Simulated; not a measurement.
GaTeCl: input and output

Input file of the program:

```yaml
crystal:
  lattice:
    - [5.907964, 0.0, 0.0]
    - [0.0, 14.604343, 0.0]
    - [0.0, 0.0, 4.121037]
  atoms:
    - { symbol: Ga, position: [0.0208, 0.3135, 0.0] }
    - { symbol: Ga, position: [0.9792, 0.6865, 0.0] }
    - { symbol: Ga, position: [0.5208, 0.1865, 0.5] }
    - { symbol: Ga, position: [0.4792, 0.8135, 0.5] }
    - { symbol: Cl, position: [0.2636, 0.428, 0.0] }
    - { symbol: Cl, position: [0.7364, 0.572, 0.0] }
    - { symbol: Cl, position: [0.7636, 0.072, 0.5] }
    - { symbol: Cl, position: [0.2364, 0.928, 0.5] }
    - { symbol: Te, position: [0.245, 0.1563, 0.0] }
    - { symbol: Te, position: [0.755, 0.8437, 0.0] }
    - { symbol: Te, position: [0.745, 0.3437, 0.5] }
    - { symbol: Te, position: [0.255, 0.6563, 0.5] }
  symmetry: { tolerance: 0.0003 }
kpoints:
  mp_grid: { grid: [5, 2, 6], shift: [0, 0, 0] }
  band_path:
    path:
      - [0.0, 0.0, 0.0]
      - [0.5, 0.0, 0.0]
      - [0.5, 0.5, 0.0]
      - [0.0, 0.5, 0.0]
      - [0.0, 0.0, 0.0]
      - [0.0, 0.0, 0.5]
      - [0.5, 0.0, 0.5]
      - [0.5, 0.5, 0.5]
      - [0.0, 0.5, 0.5]
      - [0.0, 0.0, 0.5]
      - [0.5, 0.0, 0.0]
    npoints: 6
magnetization:
  spin_polarized: false
scf:
  occupations: { method: fermi_dirac }
  lower_state_search: "off"
  max_iter: 200
hamiltonian:
  pseudopotentials: { kind: paw }
  xc: pbe
basis:
  ecutwfc: 420
  fft_grid_basis: typed
output:
  forces: true
  stress: true
  eigenvalues: true
  bader: true
  populations: true
  elf: true
  write_potential: true
  volumetric_format: npy
  dos:
    e_range: [-12, 8]
    de: 0.05
    projected: { site_lists: { Cl: [Cl], Ga: [Ga], Te: [Te] } }
checkpoint:
  read: saved_state
```

The saved state is an earlier solution for the same cell, perhaps on another mesh. 

Excerpt of what it printed:

```
Pseudopotentials: kind: paw
Pseudopotential: Ga, paw, valence charge 13, recommended cutoff 420 eV (normal), Ga.paw
Pseudopotential: Cl, paw, valence charge 7, recommended cutoff 420 eV (normal), Cl.paw
Pseudopotential: Te, paw, valence charge 16, recommended cutoff 420 eV (normal), Te.paw
Functional definition: PBE
  exchange = pbe_x(kappa = kappa, mu = beta*pi^2/3)
  correlation = pbe_c(beta = beta)
Crystal: 12 atoms, lattice volume = 355.571 Å³
Basis set: ecut = 420 eV, 6915 PW (Γ), exchange–correlation on 80×200×60 points (8 copies of the dense FFT grid, shifted against one another)
Bands: 87, of which v1, the nominal top of the filled ones, is band 72 counted from 1 (71 counted from 0)
Symmetry: 8 space group operations
Space group: Pnnm (ITA 58), of the structure as read, at distance tolerance 2.1e-3 Å
k-points: 24 of 60
Initial density: read from a saved state, or passed on in memory by an earlier SCF of this step, an earlier step, the calling program or the single point that the run made first
Functional: x = pbe(κ = 0.804, μ = 0.2195), c = pbe(β = 0.0667)
SCF iter   1: F=—  Δρ=4.26e-4  dr2=6.73e-4
SCF iter   2: F=—  Δρ=2.40e-4  dr2=2.13e-4
SCF iter   3: F=—  Δρ=4.66e-5  dr2=1.14e-5
SCF iter   4: F=—  Δρ=1.34e-5  dr2=9.15e-7
SCF iter   5: F=-47378.4918 eV  Δρ=3.88e-6  dr2=7.19e-8
Free energy (F): -47378.4918 eV
Harris-Foulkes:  -47378.4918 eV  (|F-HF|=4.36e-8)
Internal energy: -47378.4918 eV  (E = F + TS)
E sigma→0 (E₀):  -47378.4918 eV
Entropy (-TS):    0.0000 eV (-0.001 meV/atom)
Fermi energy:    5.6383 eV
--- Per-component energies (eV) ---
  E_band       = -1664.3090
  E_kinetic    = 1823.7188
  E_local      = -17412.5029  (includes V_loc(G=0)·N_el)
  E_nonlocal   = 577.4550
  E_hartree    = 8819.8821
  E_xc         = -1197.0558
  E_vxc        = -1129.8469  (∫ρ·V_xc dr)
  E_paw        = -29247.9614  (= ΣΔE_a)
  E_vpaw       = -3162.8886  (= ΣTr[D̂ρ^β])
  E_aug_tail   = -0.0009  (compensation charges beyond the density's cutoff)
  E_ewald      = -10742.0267
  E_smearing   =  0.0000  (= −TS)
--- Forces (eV/Å), atoms counted from 1 ---
  atom   1  Ga     0.0054    -0.0501     0.0000
  atom   2  Ga    -0.0054     0.0501     0.0000
  atom   3  Ga     0.0054     0.0501     0.0000
  atom   4  Ga    -0.0054    -0.0501     0.0000
  atom   5  Cl     0.0333     0.0056     0.0000
  atom   6  Cl    -0.0333    -0.0056     0.0000
  atom   7  Cl     0.0333    -0.0056     0.0000
  atom   8  Cl    -0.0333     0.0056     0.0000
  atom   9  Te    -0.0371    -0.0721     0.0000
  atom  10  Te     0.0371     0.0721     0.0000
  atom  11  Te    -0.0371     0.0721     0.0000
  atom  12  Te     0.0371    -0.0721     0.0000
--- Stress (GPa, compression-positive) ---
        1.0775       0.0000       0.0000
        0.0000       1.2963       0.0000
        0.0000       0.0000       1.1114
  P = ⅓ Tr σ = 1.1617 GPa (11.617 kbar)
--- Löwdin populations: 12 sites ---
  site symbol       q [e]
     0     Ga     12.9221
     1     Ga     12.9221
     2     Ga     12.9221
     3     Ga     12.9221
     4     Cl      7.2736
     5     Cl      7.2736
     6     Cl      7.2736
     7     Cl      7.2736
     8     Te     15.6906
     9     Te     15.6906
    10     Te     15.6906
    11     Te     15.6906
  spilling = 0.0032 (of n_electrons = 144.0000)
--- Bader charges: 12 sites ---
  site symbol  charge [e]  shift [e]
     0     Ga      0.8551     0.0016
     1     Ga      0.8551     0.0016
     2     Ga      0.8551     0.0016
     3     Ga      0.8551     0.0016
     4     Cl     -0.5880     0.0020
     5     Cl     -0.5880     0.0020
     6     Cl     -0.5880     0.0020
     7     Cl     -0.5880     0.0020
     8     Te     -0.2671     0.0004
     9     Te     -0.2671     0.0004
    10     Te     -0.2671     0.0004
    11     Te     -0.2671     0.0004
```

Origin: a database entry at a rescaled volume.

Timing: the run behind this (12 atoms in its input) needed 3.2 min of wall time on one thread (processor not recorded). The program was a development build.
